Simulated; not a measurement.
# HfH2: equal strain of all cell vectors

How does HfH2 answer equal strain of all cell vectors between -3 and +3 %? At each strain the shape is held and the atoms relax, within the symmetry that is left.

Program: an electronic-structure code. Level of theory: DFT PBE, scalar-relativistic, plane waves, PAW. These are calculated values, not measurements.

2 further runs of the same task are left out: 2 set aside as unsound or not needed.

## Step 1: The starting structure

Symmetry: I4/mmm, No. 139, tetragonal system. Conventional cell: a = 3.491 Å, b = 3.491 Å, c = 4.308 Å, α = 90.00°, β = 90.00°, γ = 90.00°. Around Hf (site symmetry 4/mmm) lie 8 H at 2.05 Å. H (site symmetry -4m2) is surrounded by 4 Hf at 2.05 Å.

Structure file:

```cif
data_structure
_symmetry_space_group_name_H-M 'P 1'
_symmetry_Int_Tables_number 1
_cell_length_a 3.4912
_cell_length_b 3.4912
_cell_length_c 4.3084
_cell_angle_alpha 90.000
_cell_angle_beta 90.000
_cell_angle_gamma 90.000
_cell_volume 52.51
loop_
_atom_site_label
_atom_site_type_symbol
_atom_site_fract_x
_atom_site_fract_y
_atom_site_fract_z
_atom_site_occupancy
Hf1 Hf 0.00000 0.00000 0.00000 1
Hf2 Hf 0.50000 0.50000 0.50000 1
H1 H 0.00000 0.50000 0.25000 1
H2 H 0.50000 0.00000 0.25000 1
H3 H 0.50000 0.00000 0.75000 1
H4 H 0.00000 0.50000 0.75000 1
```

The unstrained cell was computed beforehand with the same settings: E(σ→0) = -31509.0516 eV for 6 atoms, gap none (metal).

## Step 2: The cell strained by -1.0 %

Input file input.yaml:

```yaml
crystal:
  lattice:
    - [3.4562996667, 0.0, 0.0]
    - [0.0, 3.4562996667, 0.0]
    - [0.0, 0.0, 4.2653503757]
  atoms:
    - { symbol: Hf, position: [0.0, 0.0, 0.0] }
    - { symbol: Hf, position: [0.5, 0.5, 0.5] }
    - { symbol: H, position: [0.0, 0.5, 0.25] }
    - { symbol: H, position: [0.5, 0.0, 0.25] }
    - { symbol: H, position: [0.5, 0.0, 0.75] }
    - { symbol: H, position: [0.0, 0.5, 0.75] }
basis:
  ecutwfc: 420
kpoints:
  mp_grid: { grid: [10, 10, 8] }
hamiltonian:
  xc: pbe
scf:
  occupations: { method: gaussian, width: 0.1 }
output:
  forces: true
  stress: true
  eigenvalues: true
```

What it wrote:

```text
Warning: RAYON_NUM_THREADS=1 ignored (pool sized by the plan → 1); use --threads N
Engine: dft, x86_64-unknown-linux-gnu
Pseudopotentials: kind: paw
Pseudopotential: Hf, paw, valence charge 26, recommended cutoff 420 eV (normal), Hf.paw
Pseudopotential: H, paw, valence charge 1, recommended cutoff 420 eV (normal), H.paw
Functional definition: PBE
  parameter kappa = 0.804
  parameter beta = 0.06672455060314922
  exchange = pbe_x(kappa = kappa, mu = beta*pi^2/3)
  correlation = pbe_c(beta = beta)
Crystal: 6 atoms, lattice volume = 50.954 Å³
Basis set: ecut = 420 eV, 979 PW (Γ), exchange–correlation on 48×48×60 points (8 copies of the dense FFT grid, shifted against one another)
Bands: 34, of which v1, the nominal top of the filled ones, is band 28 counted from 1 (27 counted from 0)
Symmetry: 32 space group operations
Space group: I4/mmm (ITA 139), of the structure as read, at distance tolerance 3.7e-5 Å
k-points: 105 of 800
Non-local potential: Hf, projectors of the file, l = 0: 3, l = 1: 2, l = 2: 2, l = 3: 3
Non-local potential: H, projectors of the file, l = 0: 2, l = 1: 1
PAW form: soft (Blöchl's): semilocal exchange-correlation on the pseudo side does not see the compensation charge
PAW one-centre angular grid: Hf, 590 points (default); XC on 64 Gauss nodes
PAW one-centre angular grid: H, 110 points (default); XC on 64 Gauss nodes
Initial density: superposition of atomic densities (neutral atoms: chi_scale 0, normalization atom), corrected by the library's trained network
Initial wavefunctions: pseudopotential atomic-orbital guess
Functional: x = pbe(κ = 0.804, μ = 0.2195149727645171), c = pbe(β = 0.06672455060314922)
SCF iter   1: F=—  HF=-31509.030117 eV  |F-HF|=—  |Δ(HF+E_count)|=         —  Δρ=1.43e-3  dr2=4.85e-4  ethr=1.77e-3  ⟨swp⟩=4.2  Hψ=11257  notcnv=0
preconditioner: auto → Kerker (q_TF=auto, 2.772 Å⁻¹)  [metal: Δε(μ)=0.046 eV  Ē_g=17.852 eV  σ=0.100 eV  W_gap=0.25  n_scr=18 (ndim 8)  ℏωp=37.5 eV  f_vac=0.000  D(μ)=0.82/eV (n_scr^D=2)]
SCF iter   2: F=—  HF=-31509.031318 eV  |F-HF|=—  |Δ(HF+E_count)|=   1.20e-3  Δρ=8.63e-4  dr2=1.83e-4  ethr=8.66e-7  ⟨swp⟩=2.8  Hψ=7624  notcnv=0
SCF iter   3: F=—  HF=-31509.031707 eV  |F-HF|=—  |Δ(HF+E_count)|=   3.89e-4  Δρ=2.51e-4  dr2=2.40e-5  ethr=3.26e-7  ⟨swp⟩=2.0  Hψ=5967  notcnv=0
SCF iter   4: F=—  HF=-31509.031775 eV  |F-HF|=—  |Δ(HF+E_count)|=   6.77e-5  Δρ=9.42e-5  dr2=3.34e-6  ethr=4.29e-8  ⟨swp⟩=2.0  Hψ=6362  notcnv=0
SCF iter   5: F=—  HF=-31509.031778 eV  |F-HF|=—  |Δ(HF+E_count)|=   2.90e-6  Δρ=4.27e-5  dr2=5.27e-7  ethr=5.96e-9  ⟨swp⟩=2.5  Hψ=5464  notcnv=0
SCF iter   6: F=-31509.031779 eV  HF=-31509.031779 eV  |F-HF|=6.78e-9  |Δ(HF+E_count)|=   1.18e-6  Δρ=6.16e-6  dr2=1.02e-8  ethr=1.79e-10  ⟨swp⟩=7.8  Hψ=15640  notcnv=0
SCF 1 converged in 6 iterations: F = -31509.031779 eV  dr2 = 1.02e-8
SCF converged after 6 iterations
Free energy (F): -31509.031779 eV
Harris-Foulkes:  -31509.031779 eV  (|F-HF|=6.78e-9)
Internal energy: -31509.027672 eV  (E = F + TS)
E sigma→0 (E₀):  -31509.029725 eV
Entropy (-TS):   -0.004107 eV (-0.685 meV/atom)
Fermi energy:    18.991991 eV
--- Per-component energies (eV) ---
  E_band       = 32.889945
  E_kinetic    = 908.439151
  E_local      = -10521.221664  (includes V_loc(G=0)·N_el)
  E_nonlocal   = -2483.121959
  E_hartree    = 4932.832722
  E_xc         = -639.059318
  E_vxc        = -583.468714  (∫ρ·V_xc dr)
  E_paw        = -13856.127108  (= ΣΔE_a)
  E_vpaw       = 2846.602376  (= ΣTr[D̂ρ^β])
  E_aug_tail   = -0.004944  (compensation charges beyond the density's cutoff)
  E_ewald      = -9850.764553
  E_smearing   = -0.004107  (= −TS)
  E_closure    = -0.000000  (closes the sum)
  Σ components = -31509.031779   (vs F -31509.031779, Δ=0.00e0)
--- Forces (eV/Å), atoms counted from 1 ---
  atom   1  Hf     0.00000000    -0.00000000     0.00000000
  atom   2  Hf     0.00000000     0.00000000     0.00000000
  atom   3  H     -0.00000000     0.00000000    -0.00000000
  atom   4  H      0.00000000     0.00000000    -0.00000000
  atom   5  H     -0.00000000     0.00000000     0.00000000
  atom   6  H      0.00000000     0.00000000     0.00000000
  max |Σ_I F_I| component: 8.13e-20 eV/Å
--- Stress (GPa, compression-positive) ---
        5.079337       0.000000       0.000000
        0.000000       5.079337       0.000000
        0.000000       0.000000       3.801437
  P = ⅓ Tr σ = 4.6534 GPa (46.534 kbar)
--- Band table (eV; the first three rows and the last of 105) ---
  k-point 0: bands = ["-43.4226", "-43.3578", "-12.4354", "-12.1942", "-12.1942", "-11.8930", "-11.8930", "-11.8383", "6.5147", "6.6150", "6.6254", "6.6286", "6.6286", "6.6320", "6.6320", "6.6427", "6.6522", "6.6684", "6.6684", "6.6767", "6.6767", "6.6996", "7.4979", "10.9793", "14.7497", "15.0799", "17.7447", "18.5044", "18.5044", "19.4438", "20.7965", "22.2926", "23.7448", "23.8626"]
  k-point 1: bands = ["-43.4201", "-43.3602", "-12.4168", "-12.1829", "-12.1829", "-11.9046", "-11.9046", "-11.8656", "6.5181", "6.6149", "6.6280", "6.6300", "6.6300", "6.6339", "6.6339", "6.6389", "6.6442", "6.6668", "6.6668", "6.6751", "6.6751", "6.6966", "7.6737", "11.1063", "13.7461", "16.0106", "16.7021", "18.5724", "18.5724", "20.6528", "20.8829", "22.2338", "22.7417", "22.7417"]
  k-point 2: bands = ["-43.4130", "-43.3672", "-12.3620", "-12.1505", "-12.1505", "-11.9411", "-11.9375", "-11.9375", "6.5284", "6.6150", "6.6233", "6.6316", "6.6341", "6.6341", "6.6357", "6.6389", "6.6389", "6.6624", "6.6624", "6.6707", "6.6707", "6.6882", "8.1842", "11.4833", "12.5026", "15.2873", "17.1224", "18.7853", "18.7853", "21.1364", "21.5223", "21.5223", "21.9025", "22.5603"]
  k-point 104: bands = ["-43.3754", "-43.3754", "-12.2675", "-12.2675", "-12.2675", "-12.2675", "-12.0925", "-12.0925", "6.6283", "6.6283", "6.6283", "6.6283", "6.6372", "6.6372", "6.6491", "6.6491", "6.6517", "6.6517", "6.6526", "6.6526", "6.6526", "6.6526", "12.6069", "12.6069", "12.6069", "12.6069", "16.5012", "16.5012", "20.4079", "20.4079", "23.0549", "23.0549", "23.8297", "23.8297"]
```

It took 7.9 s on 1 thread of an x86-64 CPU, shared host; peak memory 0.46 GiB.

The cell is held at each strain. Atoms start from the nearest strain of the same sign that is done. Symmetry fixes all atoms here, so a single point is enough.

## Step 3: At +1.0 %

Changes to input.yaml since step 2:

```diff
@@ -2,5 +2,5 @@
   lattice:
-    - [3.4562996667, 0.0, 0.0]
-    - [0.0, 3.4562996667, 0.0]
-    - [0.0, 0.0, 4.2653503757]
+    - [3.5261239024, 0.0, 0.0]
+    - [0.0, 3.5261239024, 0.0]
+    - [0.0, 0.0, 4.3515190702]
   atoms:
```

What it wrote:

```text
Warning: RAYON_NUM_THREADS=1 ignored (pool sized by the plan → 1); use --threads N
[... 9 set-up lines as earlier in the session ...]
Crystal: 6 atoms, lattice volume = 54.105 Å³
Basis set: ecut = 420 eV, 1059 PW (Γ), exchange–correlation on 48×48×60 points (8 copies of the dense FFT grid, shifted against one another)
Bands: 34, of which v1, the nominal top of the filled ones, is band 28 counted from 1 (27 counted from 0)
[... 1 set-up line as earlier in the session ...]
Space group: I4/mmm (ITA 139), of the structure as read, at distance tolerance 3.8e-5 Å
k-points: 105 of 800
[... 8 set-up lines as earlier in the session ...]
SCF iter   1: F=—  HF=-31509.030837 eV  |F-HF|=—  |Δ(HF+E_count)|=         —  Δρ=1.66e-3  dr2=6.48e-4  ethr=1.77e-3  ⟨swp⟩=4.1  Hψ=11230  notcnv=0
preconditioner: auto → Kerker (q_TF=auto, 2.744 Å⁻¹)  [metal: Δε(μ)=0.039 eV  Ē_g=17.730 eV  σ=0.100 eV  W_gap=0.22  n_scr=18 (ndim 8)  ℏωp=36.4 eV  f_vac=0.000  D(μ)=0.89/eV (n_scr^D=2)]
SCF iter   2: F=—  HF=-31509.032066 eV  |F-HF|=—  |Δ(HF+E_count)|=   1.23e-3  Δρ=9.79e-4  dr2=2.38e-4  ethr=1.16e-6  ⟨swp⟩=2.6  Hψ=7411  notcnv=0
SCF iter   3: F=—  HF=-31509.032501 eV  |F-HF|=—  |Δ(HF+E_count)|=   4.35e-4  Δρ=2.69e-4  dr2=2.74e-5  ethr=4.24e-7  ⟨swp⟩=2.0  Hψ=5474  notcnv=0
SCF iter   4: F=—  HF=-31509.032545 eV  |F-HF|=—  |Δ(HF+E_count)|=   4.41e-5  Δρ=1.04e-4  dr2=4.04e-6  ethr=4.89e-8  ⟨swp⟩=2.0  Hψ=6368  notcnv=0
SCF iter   5: F=—  HF=-31509.032549 eV  |F-HF|=—  |Δ(HF+E_count)|=   3.42e-6  Δρ=4.69e-5  dr2=7.72e-7  ethr=7.22e-9  ⟨swp⟩=2.4  Hψ=5502  notcnv=0
SCF iter   6: F=-31509.032550 eV  HF=-31509.032550 eV  |F-HF|=5.55e-9  |Δ(HF+E_count)|=   1.04e-6  Δρ=6.95e-6  dr2=1.91e-8  ethr=1.79e-10  ⟨swp⟩=6.7  Hψ=15804  notcnv=0
SCF 1 converged in 6 iterations: F = -31509.032550 eV  dr2 = 1.91e-8
SCF converged after 6 iterations
Free energy (F): -31509.032550 eV
Harris-Foulkes:  -31509.032550 eV  (|F-HF|=5.55e-9)
Internal energy: -31509.028097 eV  (E = F + TS)
E sigma→0 (E₀):  -31509.030324 eV
Entropy (-TS):   -0.004452 eV (-0.742 meV/atom)
Fermi energy:    17.817450 eV
--- Per-component energies (eV) ---
  E_band       = -38.538439
  E_kinetic    = 902.066474
  E_local      = -10834.018999  (includes V_loc(G=0)·N_el)
  E_nonlocal   = -2484.003404
  E_hartree    = 5053.938624
  E_xc         = -636.690912
  E_vxc        = -580.335941  (∫ρ·V_xc dr)
  E_paw        = -13854.614973  (= ΣΔE_a)
  E_vpaw       = 2849.874502  (= ΣTr[D̂ρ^β])
  E_aug_tail   = -0.004999  (compensation charges beyond the density's cutoff)
  E_ewald      = -9655.699908
  E_smearing   = -0.004452  (= −TS)
  E_closure    = 0.000000  (closes the sum)
  Σ components = -31509.032550   (vs F -31509.032550, Δ=0.00e0)
--- Forces (eV/Å), atoms counted from 1 ---
  atom   1  Hf     0.00000000    -0.00000000     0.00000000
  atom   2  Hf     0.00000000     0.00000000     0.00000000
  atom   3  H     -0.00000000     0.00000000    -0.00000000
  atom   4  H     -0.00000000     0.00000000    -0.00000000
  atom   5  H     -0.00000000     0.00000000    -0.00000000
  atom   6  H     -0.00000000     0.00000000    -0.00000000
  max |Σ_I F_I| component: 1.63e-19 eV/Å
--- Stress (GPa, compression-positive) ---
       -4.109499      -0.000000       0.000000
       -0.000000      -4.109499       0.000000
        0.000000       0.000000      -4.212417
  P = ⅓ Tr σ = -4.1438 GPa (-41.438 kbar)
--- Band table (eV; the first three rows and the last of 105) ---
  k-point 0: bands = ["-44.7621", "-44.7137", "-13.6853", "-13.4969", "-13.4969", "-13.2517", "-13.2517", "-13.2029", "5.1829", "5.2644", "5.2745", "5.2745", "5.2749", "5.2805", "5.2805", "5.2865", "5.2933", "5.3074", "5.3074", "5.3170", "5.3170", "5.3368", "6.6549", "10.1476", "13.4921", "14.1533", "16.5356", "17.3587", "17.3587", "18.2498", "19.4967", "20.8927", "22.2155", "22.3234"]
  k-point 1: bands = ["-44.7603", "-44.7155", "-13.6699", "-13.4877", "-13.4877", "-13.2611", "-13.2611", "-13.2246", "5.1859", "5.2644", "5.2757", "5.2757", "5.2771", "5.2820", "5.2820", "5.2842", "5.2874", "5.3061", "5.3061", "5.3158", "5.3158", "5.3343", "6.8176", "10.2672", "12.6135", "14.9641", "15.5721", "17.4207", "17.4207", "19.3690", "19.5772", "20.8366", "21.2881", "21.2881"]
  k-point 2: bands = ["-44.7550", "-44.7207", "-13.6249", "-13.4612", "-13.4612", "-13.2878", "-13.2878", "-13.2846", "5.1947", "5.2647", "5.2715", "5.2790", "5.2792", "5.2792", "5.2835", "5.2862", "5.2862", "5.3025", "5.3025", "5.3121", "5.3121", "5.3273", "7.2930", "10.6229", "11.4039", "14.2346", "16.0485", "17.6154", "17.6154", "19.8131", "20.1509", "20.1509", "20.5314", "21.1659"]
  k-point 104: bands = ["-44.7271", "-44.7271", "-13.5510", "-13.5510", "-13.5510", "-13.5510", "-13.4087", "-13.4087", "5.2745", "5.2745", "5.2745", "5.2745", "5.2809", "5.2809", "5.2939", "5.2939", "5.2952", "5.2952", "5.2977", "5.2977", "5.2977", "5.2977", "11.5655", "11.5655", "11.5655", "11.5655", "15.4466", "15.4466", "19.0288", "19.0288", "21.5745", "21.5745", "22.2081", "22.2081"]
```

Wall time 8 s (1 thread of an x86-64 CPU, shared host); peak memory 0.47 GiB.

## Step 4: Strain -2.0 %

Changes to input.yaml since step 3:

```diff
@@ -2,5 +2,5 @@
   lattice:
-    - [3.5261239024, 0.0, 0.0]
-    - [0.0, 3.5261239024, 0.0]
-    - [0.0, 0.0, 4.3515190702]
+    - [3.4213875489, 0.0, 0.0]
+    - [0.0, 3.4213875489, 0.0]
+    - [0.0, 0.0, 4.2222660285]
   atoms:
```

What it wrote:

```text
Warning: RAYON_NUM_THREADS=1 ignored (pool sized by the plan → 1); use --threads N
[... 9 set-up lines as earlier in the session ...]
Crystal: 6 atoms, lattice volume = 49.425 Å³
Basis set: ecut = 420 eV, 971 PW (Γ), exchange–correlation on 48×48×60 points (8 copies of the dense FFT grid, shifted against one another)
Bands: 34, of which v1, the nominal top of the filled ones, is band 28 counted from 1 (27 counted from 0)
[... 2 set-up lines as earlier in the session ...]
k-points: 105 of 800
[... 8 set-up lines as earlier in the session ...]
SCF iter   1: F=—  HF=-31508.961079 eV  |F-HF|=—  |Δ(HF+E_count)|=         —  Δρ=1.42e-3  dr2=5.01e-4  ethr=1.77e-3  ⟨swp⟩=4.2  Hψ=11280  notcnv=0
preconditioner: auto → Kerker (q_TF=auto, 2.786 Å⁻¹)  [metal: Δε(μ)=0.050 eV  Ē_g=17.919 eV  σ=0.100 eV  W_gap=0.27  n_scr=18 (ndim 8)  ℏωp=38.1 eV  f_vac=0.000  D(μ)=0.79/eV (n_scr^D=2)]
SCF iter   2: F=—  HF=-31508.962311 eV  |F-HF|=—  |Δ(HF+E_count)|=   1.23e-3  Δρ=8.71e-4  dr2=1.96e-4  ethr=8.95e-7  ⟨swp⟩=2.9  Hψ=7813  notcnv=0
SCF iter   3: F=—  HF=-31508.962681 eV  |F-HF|=—  |Δ(HF+E_count)|=   3.69e-4  Δρ=2.43e-4  dr2=2.28e-5  ethr=3.49e-7  ⟨swp⟩=2.0  Hψ=6112  notcnv=0
SCF iter   4: F=—  HF=-31508.962737 eV  |F-HF|=—  |Δ(HF+E_count)|=   5.60e-5  Δρ=9.53e-5  dr2=3.41e-6  ethr=4.08e-8  ⟨swp⟩=2.0  Hψ=6361  notcnv=0
SCF iter   5: F=—  HF=-31508.962739 eV  |F-HF|=—  |Δ(HF+E_count)|=   2.56e-6  Δρ=4.49e-5  dr2=5.28e-7  ethr=6.10e-9  ⟨swp⟩=2.0  Hψ=4875  notcnv=0
SCF iter   6: F=-31508.962740 eV  HF=-31508.962740 eV  |F-HF|=2.90e-9  |Δ(HF+E_count)|=   1.35e-6  Δρ=6.94e-6  dr2=1.17e-8  ethr=1.79e-10  ⟨swp⟩=7.9  Hψ=15964  notcnv=0
SCF 1 converged in 6 iterations: F = -31508.962740 eV  dr2 = 1.17e-8
SCF converged after 6 iterations
Free energy (F): -31508.962740 eV
Harris-Foulkes:  -31508.962740 eV  (|F-HF|=2.90e-9)
Internal energy: -31508.958803 eV  (E = F + TS)
E sigma→0 (E₀):  -31508.960772 eV
Entropy (-TS):   -0.003937 eV (-0.656 meV/atom)
Fermi energy:    19.610272 eV
--- Per-component energies (eV) ---
  E_band       = 70.398781
  E_kinetic    = 911.896489
  E_local      = -10360.782748  (includes V_loc(G=0)·N_el)
  E_nonlocal   = -2482.636306
  E_hartree    = 4871.130011
  E_xc         = -640.313111
  E_vxc        = -585.125486  (∫ρ·V_xc dr)
  E_paw        = -13856.965474  (= ΣΔE_a)
  E_vpaw       = 2844.792333  (= ΣTr[D̂ρ^β])
  E_aug_tail   = -0.005106  (compensation charges beyond the density's cutoff)
  E_ewald      = -9951.282558
  E_smearing   = -0.003937  (= −TS)
  E_closure    = 0.000000  (closes the sum)
  Σ components = -31508.962740   (vs F -31508.962740, Δ=0.00e0)
--- Forces (eV/Å), atoms counted from 1 ---
  atom   1  Hf     0.00000000     0.00000000     0.00000000
  atom   2  Hf    -0.00000000    -0.00000000     0.00000000
  atom   3  H      0.00000000    -0.00000000     0.00000000
  atom   4  H      0.00000000     0.00000000     0.00000000
  atom   5  H      0.00000000    -0.00000000     0.00000000
  atom   6  H      0.00000000     0.00000000     0.00000000
  max |Σ_I F_I| component: 3.25e-19 eV/Å
--- Stress (GPa, compression-positive) ---
       10.621502      -0.000000       0.000000
       -0.000000      10.621502       0.000000
        0.000000       0.000000       8.612904
  P = ⅓ Tr σ = 9.9520 GPa (99.520 kbar)
--- Band table (eV; the first three rows and the last of 105) ---
  k-point 0: bands = ["-42.7217", "-42.6467", "-11.7853", "-11.5130", "-11.5130", "-11.1793", "-11.1793", "-11.1213", "7.2113", "7.3228", "7.3332", "7.3384", "7.3384", "7.3404", "7.3404", "7.3537", "7.3648", "7.3823", "7.3823", "7.3898", "7.3898", "7.4145", "7.9501", "11.4183", "15.4241", "15.5672", "18.3816", "19.1071", "19.1071", "20.0719", "21.4804", "23.0291", "24.5511", "24.6743"]
  k-point 1: bands = ["-42.7188", "-42.6495", "-11.7648", "-11.5004", "-11.5004", "-11.1922", "-11.1922", "-11.1520", "7.2149", "7.3226", "7.3361", "7.3400", "7.3400", "7.3424", "7.3424", "7.3485", "7.3556", "7.3805", "7.3805", "7.3881", "7.3881", "7.4112", "8.1337", "11.5494", "14.3438", "16.5728", "17.2979", "19.1784", "19.1784", "21.3279", "21.5700", "22.9691", "23.5099", "23.5099"]
  k-point 2: bands = ["-42.7106", "-42.6576", "-11.7045", "-11.4646", "-11.4646", "-11.2366", "-11.2287", "-11.2287", "7.2259", "7.3226", "7.3315", "7.3399", "7.3444", "7.3444", "7.3444", "7.3480", "7.3480", "7.3756", "7.3756", "7.3832", "7.3832", "7.4019", "8.6637", "11.9380", "13.0892", "15.8431", "17.6920", "19.4013", "19.4013", "21.8328", "22.2470", "22.2470", "22.6239", "23.2939"]
  k-point 104: bands = ["-42.6669", "-42.6669", "-11.5980", "-11.5980", "-11.5980", "-11.5980", "-11.4038", "-11.4038", "7.3380", "7.3380", "7.3380", "7.3380", "7.3484", "7.3484", "7.3589", "7.3589", "7.3629", "7.3629", "7.3629", "7.3629", "7.3636", "7.3636", "13.1624", "13.1624", "13.1624", "13.1624", "17.0594", "17.0594", "21.1333", "21.1333", "23.8355", "23.8355", "24.6894", "24.6894"]
```

It took 7.1 s on 1 thread of an x86-64 CPU, shared host; peak memory 0.46 GiB.

(Continued in part 2 of 2.)
